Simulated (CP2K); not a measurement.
**MoW under changes of volume**

One of the cells (15.831 Å³/atom); the others are scaled copies at fixed shape and fractional positions:

```
W Mo
1.0
     2.73610    0.00000    0.00000
    -0.91296    2.57929    0.00000
     0.00000    0.00000    4.48659
W Mo
1 1
Direct
  0.50000 0.50000 0.50000
  0.00000 0.00000 0.00000
```

The cell comes from a database or a generator and needn't be the stable form of this composition.

| Item | Value |
| --- | --- |
| Program | CP2K 2026.2 |
| Functional | PBEsol |
| Potentials or basis | POTENTIAL_UZH W GTH-PBE-q14, Mo GTH-PBE-q14; TZVP-MOLOPT-PBE-GTH basis |
| Density cutoff | 6123 eV |
| k mesh | 10 × 10 × 6 |
| Occupations | fermi-dirac, width 0.05 eV |
| Spin | no spin polarisation |

```tsv
volume (Å³/atom)	energy over the lowest point (meV/atom)	pressure (GPa)
14.881	32.58	15.4
15.198	9.44	8.1
15.515	0.00	1.5
15.831	3.00	-4.4
16.148	17.21	-9.8
16.465	?	?
16.781	74.75	-18.9
```

Question: What does the run at 16.465 Å³/atom give?

Answer: Energy over the lowest point 41.47 meV/atom; pressure -14.6 GPa.

Worked out: A Birch-Murnaghan fit of order 3 (a polynomial in V^(-2/3)) to the other rows has its minimum at 15.59 Å³/atom with B0 = V·E''(V) = 301 GPa and B' = 4.1 at fixed shape and positions, which overstates the stiffness. It gives 41.48 meV/atom at 16.465 Å³/atom, against the run's 41.47, and -dE/dV = -14.7 GPa, against -14.6.

Energies are extrapolated to zero smearing.

Caveats: the potentials were made for another functional, which shifts forces and pressure; the basis of atomic orbitals isn't converged, which shifts pressures, moduli and gaps.

Cost: 7 timed runs behind this (PBEsol single point; inputs of 2 atoms) took 92 s to 2.5 min of wall time each (median 2 min), on one thread of Arm Neoverse V2. Launch command: `OMP_NUM_THREADS=1 cp2k.psmp -i mow_eos.inp -o mow_eos.out`. The hosts were shared, so the times are rough.
